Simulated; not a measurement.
Write the native input for the program that does the following.

```
Task                : single point
Functional          : PBE
Potentials or basis : built-in PAW
Cutoff              : 420 eV (not typed: the program's choice for these potentials)
k mesh              : 6 × 6 × 6
Occupations         : fermi-dirac, width 0.05 eV
Spin                : no spin polarisation
```

The system is CsAu.

```
Au Cs
1.0
     4.25800    0.00000    0.00000
     0.00000    4.25800    0.00000
     0.00000    0.00000    4.25800
Au Cs
1 1
Direct
  0.00000 0.00000 0.00000
  0.50000 0.50000 0.50000
```

One way to write it, as run:

input.yaml

```yaml
crystal:
  lattice:
    - [4.258, 0.0, 0.0]
    - [0.0, 4.258, 0.0]
    - [0.0, 0.0, 4.258]
  atoms:
    - { symbol: Au, position: [0.0, 0.0, 0.0] }
    - { symbol: Cs, position: [0.5, 0.5, 0.5] }
hamiltonian:
  xc: pbe
  pseudopotentials: { kind: paw }
kpoints:
  mp_grid: { grid: [6, 6, 6] }
scf:
  occupations: { method: fermi_dirac, width: 0.05 }
output:
  forces: true
  stress: true
  eigenvalues: true
  write_density: true
  write_potential: true
  elf: true
  volumetric_format: npy
```

Potentials or basis: built-in PAW.

Command:

```sh
$ dft run input.yaml --threads 2 --pin off --max-ram 5120MiB --backend cpu --events-out ev --progress --plain --runs-dir out
```

It gave:

- Pressure: 1.0 GPa
- Band gap on the k mesh: 0.97 eV, indirect (least direct gap 1.57 eV)

Caveat: spin-orbit coupling is left out, which moves the levels of the heavy elements.

It took 1.3 s on 2 threads of Arm Neoverse V1, with other jobs on the host, peak memory 0.34 GiB.
